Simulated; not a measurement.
A 5-atom cell of SrHfO₃ started from a crystallographic database, relaxed with r2SCAN: 3 runs in a PAW code, each a construction of maximally localised Wannier functions. It is cubic, Pm-3m (No. 221); conventional cell a = 4.118 Å, 13.97 Å³ an atom. Sr has 12 O at 2.91 Å; Hf has 6 O at 2.06 Å; O has 2 Hf at 2.06 Å and 4 Sr at 2.91 Å. Calculated for a static, non-magnetic cell.

```yaml
crystal:
  lattice:
    - [4.11806, 0.00000, 0.00000]
    - [0.00000, 4.11806, 0.00000]
    - [0.00000, 0.00000, 4.11806]
  atoms:
    - { symbol: Sr, position: [0.50000, 0.50000, 0.50000] }
    - { symbol: Hf, position: [0.00000, 0.00000, 0.00000] }
    - { symbol: O, position: [0.50000, 0.00000, 0.00000] }
    - { symbol: O, position: [0.00000, 0.50000, 0.00000] }
    - { symbol: O, position: [0.00000, 0.00000, 0.50000] }
```

Windows count from the top of the filled bands; a dash means that no such window was set (without an outer window there is no disentanglement).

```csv
functional,SCF mesh,trial orbitals,functions,mesh,window (eV),frozen (eV),Ω total (Å²),Ω invariant (Å²),largest spread (Å²),least projectability,"interpolation miss of the model's filled bands (eV, to the nearest computed level)"
PBE,6×6×6,O p,9,4×4×4,–,–,10.75,10.68,1.21,0.87,0.042
r2SCAN,6×6×6,"O s, O p",12,4×4×4,–,–,13.76,12.53,1.16,0.66,0.043
r2SCAN,6×6×6,O p,9,4×4×4,–,–,10.38,10.32,1.16,0.88,0.036
```

Spin-orbit coupling is left out, which matters wherever the heavy atoms make up the band edges.

Timing: 3 timed runs behind this (inputs of 5 atoms) took 3.2 to 6 s of wall time each, on 2 threads of AMD EPYC 7R13 (Zen 3). Launch command: `dft run input.yaml --threads 2 --pin off --max-ram 20275MiB --backend cpu --events-out ev --progress --plain --runs-dir out`. The hosts were shared with other jobs. The program was a development build.
